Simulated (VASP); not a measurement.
# AgCl (Chlorargyrite) (Fm-3m) in VASP: a series of runs, part 2 of 2

VASP 6.6.1.

### 3 Single point, PBEsol

Input file INCAR:

```
PREC = Accurate
ENCUT = 350
EDIFF = 1E-6
ISMEAR = 0
SIGMA = 0.05
LREAL = F
LASPH = T
NELM = 100
ALGO = Normal
ISIF = 2
LWAVE = F
LCHARG = F
GGA = PS
ADDGRID = F
```

Input file KPOINTS:

```
Automatic mesh
0
Gamma
  5 5 5
```

Input file POSCAR:

```
AgCl
1.0
    0.0000000000      2.7350000000      2.7350000000
    2.7350000000      0.0000000000      2.7350000000
    2.7350000000      2.7350000000      0.0000000000
Ag Cl
1 1
Direct
    0.0000000000      0.0000000000      0.0000000000
    0.5000000000      0.5000000000      0.5000000000
```

Potentials or basis: VASP PAW PBE potentials, release 64 (Ag, Cl).

On the command line:

```
cat potpaw_PBE.64/Ag/POTCAR potpaw_PBE.64/Cl/POTCAR > POTCAR
mpirun -np 1 vasp_std > vasp.out
```

It took 2 s on 1 thread of Intel Xeon 6975P-C (Granite Rapids), shared host; peak memory 0.13 GiB.

These settings aren't checked as converged: the numbers below hold their error.

What came out:

- Free energy: -6.0593 eV
- Pressure: -1.1 GPa
- Band gap on the k mesh: 0.88 eV, indirect (least direct gap 3.22 eV)

Caveat: the PAW data sets were made with another functional, which shifts forces and pressure a little; an odd mesh through Γ misses points on the zone boundary, where band edges often lie.

### 4 Single point, PBEsol

INCAR: that of step 3 with these lines changed.

```diff
@@ -1,3 +1,3 @@
 PREC = Accurate
-ENCUT = 350
+ENCUT = 200
 EDIFF = 1E-6
```

Input file KPOINTS:

```
Automatic mesh
0
Gamma
  7 7 7
```

POSCAR is that of step 3.

Potentials or basis: VASP PAW PBE potentials, release 64 (Ag, Cl).

On the command line:

```
cat potpaw_PBE.64/Ag/POTCAR potpaw_PBE.64/Cl/POTCAR > POTCAR
mpirun -np 1 vasp_std > vasp.out
```

OUTCAR:

```text
PREC = Accurate
   ENCUT = 200
   EDIFF = 1E-6
   ISMEAR = 0
   LREAL = F
   LASPH = T
   NELM = 100
   ISIF = 2
   GGA = PS

 Found     20 irreducible k-points:

 Following reciprocal coordinates:
            Coordinates               Weight
  0.000000  0.000000  0.000000      1.000000
  0.142857  0.000000  0.000000      8.000000
  0.285714  0.000000  0.000000      8.000000
  0.428571  0.000000  0.000000      8.000000
  0.142857  0.142857  0.000000      6.000000
  0.285714  0.142857  0.000000     24.000000
   k-points           NKPTS =     20   k-points in BZ     NKDIM =     20   number of bands    NBANDS=     13
   number of dos      NEDOS =    301   number of ions     NIONS =      2
   total plane-waves  NPLWV =   5832
   dimension x,y,z NGX =    18 NGY =   18 NGZ =   18
   dimension x,y,z NGXF=    36 NGYF=   36 NGZF=   36
   ions per type =               1   1
   NGX,Y,Z   is equivalent  to a cutoff of   7.74,  7.74,  7.74 a.u.
   NGXF,Y,Z  is equivalent  to a cutoff of  15.47, 15.47, 15.47 a.u.
 SYSTEM =  unknown system
   PREC   = accura    normal or accurate (medium, high low for compatibility)
   ISTART =      0    job   : 0-new  1-cont  2-samecut
   ICHARG =      2    charge: 1-file 2-atom 10-const
   ISPIN  =      1    spin polarized calculation?
   LNONCOLLINEAR =      F non collinear calculations
   LSORBIT =      F    spin-orbit coupling
   LASPH  =      T    aspherical Exc in radial PAW
   ENCUT  =  200.0 eV  14.70 Ry    3.83 a.u.   4.46  4.46  4.46*2*pi/ulx,y,z
   NELM   =    100;   NELMIN=  2; NELMDL= -5     # of ELM steps
   EDIFF  = 0.1E-05   stopping-criterion for ELM
   LREAL  =      F    real-space projection
   EDIFFG = 0.1E-04   stopping-criterion for IOM
   NSW    =      0    number of steps for IOM
   IBRION =     -1    ionic relax: 0-MD 1-quasi-New 2-CG
   NFREE  =      0    steps in history (QN), initial steepest desc. (CG)
   ISIF   =      2    stress and relaxation
   ISYM   =      2    0-nonsym 1-usesym 2-fastsym
   POTIM  = 0.5000    time-step for ionic-motion
   TEBEG  =    0.0;   TEEND  =   0.0 temperature during run
   PSTRESS=    0.0 pullay stress
   NELECT =      18.0000    total number of electrons
   NUPDOWN=      -1.0000    fix difference up-down
   EMIN   =  10.00;   EMAX   =-10.00  energy-range for DOS
   EFERMI =   0.00;   METHOD = LEGACY
   ISMEAR =     0;   SIGMA  =   0.05  broadening in eV -4-tet -1-fermi 0-gaus
   EFERMI_NEDOS =   21; number of points for ismear=-14 and -15
   IALGO  =     38    algorithm
   IMIX   =      4    mixing-type and parameters
     AMIX     =   0.40;   BMIX     =  1.00
     AMIX_MAG =   1.60;   BMIX_MAG =  1.00
  volume/ion in A,a.u.               =      20.46       138.06
  Fermi-wavevector in a.u.,A,eV,Ry     =   1.245083  2.352866 21.092186  1.550232
  Thomas-Fermi vector in A             =   2.379321
   LORBIT       =      0    0 simple, 1 ext, 2 COOP (PROOUT), +10 PAW based schemes
   GGA     = PS    functional components
   LHFCALC =     F    Hartree Fock is set to
   AEXX    =    0.0000 exact exchange contribution
   IVDW    =     0    specifies the selected vdW correction
   LEPSILON=     F    determine dielectric tensor
   LRPA    =     F    only Hartree local field effects (RPA)
 non-spin polarized calculation
 Gauss-broadening in eV      SIGMA  =   0.05
  energy-cutoff  :      200.00
  volume of cell :       40.92
 maximum number of plane-waves:       279
 NGX is ok and might be reduce to    18
   NGX =  9   NGY =  9   NGZ =  9

 number of electron      17.9999952 magnetization

 Free energy of the ion-electron system (eV)
  ---------------------------------------------------
  ext. energy  EPLUGINS =         0.00000000
  ---------------------------------------------------
  free energy    TOTEN  =        -5.86016697 eV

  energy without entropy =       -5.86016697  energy(sigma->0) =       -5.86016697

 E-fermi :   4.3425     XC(G=0): -10.4237

 val. band max:        4.1052970239   @ k =   0.4286   0.0000   0.0000
 cond. band min:       4.9578069336   @ k =   0.0000   0.0000   0.0000
 fundamental gap:      0.8525099097
 Fermi energy:         4.3424640539

 k-point     1 :       0.0000    0.0000    0.0000
  band No.  band energies     occupation
      1     -11.2546      2.00000
      2       1.4734      2.00000
      3       1.4734      2.00000
      4       1.4734      2.00000
      5       1.5887      2.00000
      6       1.5887      2.00000
      7       1.7901      2.00000
      8       1.7901      2.00000
      9       1.7901      2.00000
     10       4.9578      0.00000
     11      15.1561      0.00000
     12      15.1561      0.00000
     13      15.1561      0.00000
[... 65 lines left out ...]
 k-point     6 :       0.2857    0.1429    0.0000
  band No.  band energies     occupation
      1     -10.9858      2.00000
      2      -0.4990      2.00000
      3       0.4465      2.00000
      4       0.5551      2.00000
      5       1.5050      2.00000
      6       1.7560      2.00000
      7       2.0876      2.00000
      8       2.6977      2.00000
      9       3.2572      2.00000
     10       7.5624      0.00000
     11      11.6605      0.00000
     12      12.7480      0.00000
     13      13.8803      0.00000

 [... further k-points ...]
[... 5 lines left out ...]
  --------------------------------------------------------------------------------------
  -------------------------------------------------------------------------------------
  Total       -7.9765827     -7.9765827     -7.9765827     -0.0000000      0.0000000      0.0000000
  in kB     -312.3384634   -312.3384634   -312.3384634     -0.0000000      0.0000000      0.0000000
  external PRESSURE =    -312.3384634 kB  Pullay stress =       0.0000000 kB

 VOLUME and BASIS-vectors are now :
 -----------------------------------------------------------------------------
  energy-cutoff  :      200.00
  volume of cell :       40.92
      direct lattice vectors                 reciprocal lattice vectors
     0.000000000  2.735000000  2.735000000    -0.182815356  0.182815356  0.182815356
     2.735000000  0.000000000  2.735000000     0.182815356 -0.182815356  0.182815356
     2.735000000  2.735000000  0.000000000     0.182815356  0.182815356 -0.182815356

 POSITION                                       TOTAL-FORCE (eV/Angst)
 -----------------------------------------------------------------------------------
      0.00000      0.00000      0.00000         0.000000      0.000000      0.000000
      2.73500      2.73500      2.73500         0.000000      0.000000      0.000000
 -----------------------------------------------------------------------------------
    total drift:                               -0.000000      0.000000     -0.000000

  FREE ENERGIE OF THE ION-ELECTRON SYSTEM (eV)
  ---------------------------------------------------
  free  energy   TOTEN  =        -5.8601669683 eV

  energy  without entropy=       -5.8601669683  energy(sigma->0) =       -5.86016697
```

stdout:

```text
POSCAR found type information on POSCAR AgCl
 POSCAR found :  2 types and       2 ions
 scaLAPACK will be used
 -----------------------------------------------------------------------------
|                                                                             |
|                                                                             |
|     You enforced a specific xc type in the INCAR file but a different       |
|     I HOPE YOU KNOW WHAT YOU ARE DOING!                                     |
|                                                                             |
 -----------------------------------------------------------------------------

 LDA part: xc-table for (Slater+PW92), standard interpolation
 POSCAR, INCAR and KPOINTS ok, starting setup
 FFT: planning ... GRIDC
 FFT: planning ... GRID_SOFT
 FFT: planning ... GRID
 WAVECAR not read
 entering main loop
```

Run time: 2.1 s. Hardware: 1 thread of Intel Xeon 6975P-C (Granite Rapids), shared host; peak memory 0.11 GiB.

The run converged, but a check on its numbers failed (symmetry, net force, bounds or a known fault of this set-up), so they aren't taken as properties of the crystal.

Caveat: the cutoff lies under the usual one of these potentials, so the numbers hold a large basis-set error; the pressure on the cell as given is tens of GPa; the PAW data sets were made with another functional, which shifts forces and pressure a little; an odd mesh through Γ misses points on the zone boundary, where band edges often lie.

### 5 Single point, PBEsol

INCAR: that of step 4 with these lines changed.

```diff
@@ -1,3 +1,3 @@
 PREC = Accurate
-ENCUT = 200
+ENCUT = 400
 EDIFF = 1E-6
```

Input file KPOINTS:

```
Automatic mesh
0
Gamma
  5 5 5
```

POSCAR is that of step 4.

On the command line:

```
cat potpaw_PBE.64/Ag/POTCAR potpaw_PBE.64/Cl/POTCAR > POTCAR
mpirun -np 1 vasp_std > vasp.out
```

It took 3 s on 1 thread of Intel Xeon 6975P-C (Granite Rapids), shared host; peak memory 0.15 GiB.

These settings aren't checked as converged: the numbers below hold their error.

What came out:

```
Free energy            : -6.0580 eV
Pressure               : -0.9 GPa
Band gap on the k mesh : 0.88 eV, indirect (least direct gap 3.23 eV)
```

Caveat: the PAW data sets were made with another functional, which shifts forces and pressure a little; an odd mesh through Γ misses points on the zone boundary, where band edges often lie.

### 6 For comparison

An earlier run on the cell as given: functional PBEsol; potentials or basis VASP PAW PBE potentials, release 64 (Ag, Cl); cutoff 520 eV; k mesh 8 × 8 × 8; occupations fermi-dirac, width 0.05 eV; no spin polarisation.

- Pressure: -0.8 GPa
- Band gap on the k mesh: 0.72 eV, indirect (least direct gap 3.18 eV)
